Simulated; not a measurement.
Input, command and steps of a relaxation.

```yaml
crystal:
  lattice:
    - [-2.641535195, 3.6237979073, 2.519641785]
    - [2.641535195, -3.6237979073, 2.519641785]
    - [2.641535195, 3.6237979073, -2.519641785]
  atoms:
    - { symbol: H, position: [0.87026839, 0.02900137, 0.15873298] }
    - { symbol: H, position: [0.87026839, 0.71153541, 0.84126702] }
    - { symbol: H, position: [0.22176924, 0.10487413, 0.11689511] }
    - { symbol: H, position: [0.98797902, 0.10487413, 0.88310489] }
    - { symbol: I, position: [0.51004024, 0.01004024, 0.5] }
    - { symbol: "N", position: [0.99067574, 0.99067574, 0.0] }
basis:
  ecutwfc: 420
kpoints:
  mp_grid: { grid: [6, 6, 6] }
hamiltonian:
  xc: pbesol
scf:
  occupations: { method: gaussian, width: 0.1 }
  lower_state_search: "off"
output:
  forces: true
  stress: true
  eigenvalues: true
relax:
  adjacent_minimum: "off"
  f_tol: 0.04
  max_steps: 70
  cell: { stress_tol: 0.4 }
```

```bash
dft run input.yaml --threads 1 --pin off --max-ram 2560MiB --backend cpu --events-out ev --progress --plain --runs-dir out
```

These are results of an electronic-structure code, DFT PBEsol, scalar-relativistic, plane waves, PAW, not measurements.

Of 5 frames 5 are shown, positions in Å and forces in eV/Å; the SCF threshold varies from step to step. Steps run on the plane waves of an earlier cell, with a Pulay correction in the pressure. The basis is chosen afresh for the last frame, the zero of the energies, and at times for earlier ones too; energy and pressure can step there, also at an unchanged geometry. Where two frames share a geometry here, they differ by under 2 meV/atom and 0.3 GPa.

```xyz
6
Lattice="-2.6415 3.6238 2.5196 2.6415 -3.6238 2.5196 2.6415 3.6238 -2.5196" Properties=species:S:1:pos:R:3:forces:R:3 pbc="T T T" step=1 free_energy_over_end_meV_per_atom=4.04 pressure_GPa=0.68
H    -1.8029    3.6238    1.8659    0.4224    0.0000   -0.3060
H     1.8029    3.6238    1.8659   -0.4224    0.0000   -0.3060
H     0.0000    0.8472    0.5285    0.0000    0.4175    0.2410
H     0.0000    6.4004    0.5285    0.0000   -0.4175    0.2410
I     0.0000    3.6238    0.0506    0.0000    0.0000    0.1197
N     0.0000    0.0000    4.9923    0.0000    0.0000    0.0101
6
Lattice="-2.6328 3.5989 2.5166 2.6328 -3.5989 2.5166 2.6328 3.5989 -2.5166" Properties=species:S:1:pos:R:3:forces:R:3 pbc="T T T" step=2 free_energy_over_end_meV_per_atom=0.46 pressure_GPa=0.44
H    -1.7869    3.5989    1.8436    0.2142    0.0000   -0.1534
H     1.7869    3.5989    1.8436   -0.2142    0.0000   -0.1534
H     0.0000    0.8543    0.5174    0.0000    0.1594    0.0586
H     0.0000    6.3435    0.5174    0.0000   -0.1594    0.0586
I     0.0000    3.5989    0.1266    0.0000    0.0000    0.0050
N     0.0000    0.0000    4.9710    0.0000    0.0000    0.1848
6
Lattice="-2.6389 3.5766 2.5207 2.6389 -3.5766 2.5207 2.6389 3.5766 -2.5207" Properties=species:S:1:pos:R:3:forces:R:3 pbc="T T T" step=3 free_energy_over_end_meV_per_atom=-0.20 pressure_GPa=-0.08
H    -1.7855    3.5766    1.8426   -0.0463    0.0000    0.0283
H     1.7855    3.5766    1.8426    0.0463    0.0000    0.0283
H     0.0000    0.8599    0.5183    0.0000    0.0099   -0.0352
H     0.0000    6.2933    0.5183    0.0000   -0.0099   -0.0352
I     0.0000    3.5766    0.1341    0.0000    0.0000    0.0164
N     0.0000    0.0000    4.9800    0.0000    0.0000   -0.0023
6
Lattice="-2.6440 3.5716 2.5243 2.6440 -3.5716 2.5243 2.6440 3.5716 -2.5243" Properties=species:S:1:pos:R:3:forces:R:3 pbc="T T T" step=4 free_energy_over_end_meV_per_atom=-0.23 pressure_GPa=0.00
H    -1.7917    3.5716    1.8431   -0.0160    0.0000    0.0132
H     1.7917    3.5716    1.8431    0.0160    0.0000    0.0132
H     0.0000    0.8612    0.5133    0.0000    0.0075   -0.0217
H     0.0000    6.2820    0.5133    0.0000   -0.0075   -0.0217
I     0.0000    3.5716    0.1530    0.0000    0.0000   -0.0046
N     0.0000    0.0000    4.9841    0.0000    0.0000    0.0219
6
Lattice="-2.6440 3.5716 2.5243 2.6440 -3.5716 2.5243 2.6440 3.5716 -2.5243" Properties=species:S:1:pos:R:3:forces:R:3 pbc="T T T" step=5 free_energy_over_end_meV_per_atom=0.00 pressure_GPa=-0.02
H    -1.7917    3.5716    1.8431   -0.0158    0.0000    0.0130
H     1.7917    3.5716    1.8431    0.0158    0.0000    0.0130
H     0.0000    0.8612    0.5133    0.0000    0.0085   -0.0214
H     0.0000    6.2820    0.5133    0.0000   -0.0085   -0.0214
I     0.0000    3.5716    0.1530    0.0000    0.0000   -0.0046
N     0.0000    0.0000    4.9841    0.0000    0.0000    0.0213
```

Time: 47 s on 1 thread of Arm Neoverse V1, with other jobs on the host, peak memory 0.41 GiB.

The k mesh is coarse.